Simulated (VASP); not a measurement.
**SiTe2 under changes of volume**

One of the cells (29.307 Å³/atom); the others are scaled copies at fixed shape and fractional positions:

```
Te Si
1.0
     3.79421    0.00000    0.00000
    -1.89711    3.28588    0.00000
     0.00000    0.00000    7.05209
Te Si
2 1
Cartesian
  1.8971 1.0953 1.6124
  0.0000 2.1906 5.4397
  0.0000 0.0000 0.0000
```

The cell comes from a database or a generator and needn't be the stable form of this composition.

| Item | Value |
| --- | --- |
| Program | VASP 6.6.1 |
| Functional | r2SCAN |
| Potentials or basis | VASP PAW PBE potentials, release 64 (Te, Si) |
| Cutoff | 520 eV |
| k mesh | 8 × 8 × 4 |
| Occupations | fermi-dirac, width 0.05 eV |
| Spin | no spin polarisation |

| volume (Å³/atom) | energy over the lowest point (meV/atom) | pressure (GPa) | largest force (eV/Å) |
| --- | --- | --- | --- |
| 28.135 | ? | ? | ? |
| 28.721 | 2.12 | 1.2 | 0.165 |
| 29.307 | 0.00 | 0.0 | 0.001 |
| 29.893 | 2.03 | -1.1 | 0.155 |
| 30.479 | 7.76 | -2.0 | 0.297 |

**Question.** What does the run at 28.135 Å³/atom give?

**Answer.** Energy over the lowest point 8.88 meV/atom; pressure 2.5 GPa; largest force 0.346 eV/Å.

Worked out: A Birch-Murnaghan fit of order 2 (a polynomial in V^(-2/3)) to the other rows has its minimum at 29.30 Å³/atom with B0 = V·E''(V) = 56 GPa at fixed shape and positions, which overstates the stiffness. It gives 8.78 meV/atom at 28.135 Å³/atom, against the run's 8.88, and -dE/dV = 2.5 GPa, against 2.5.

Energies are extrapolated to zero smearing.

Caveats: the PAW data sets were made with another functional, which shifts forces and pressure a little.

Run times: 5 timed runs behind this (r2SCAN equation of state; inputs of 3 atoms) needed 71 to 93 s of wall time each (median 78 s), on one MPI rank of Intel Xeon 6975P-C (Granite Rapids). Launch command: `mpirun -np 1 vasp_std > vasp.out`. The hosts were shared with other jobs.
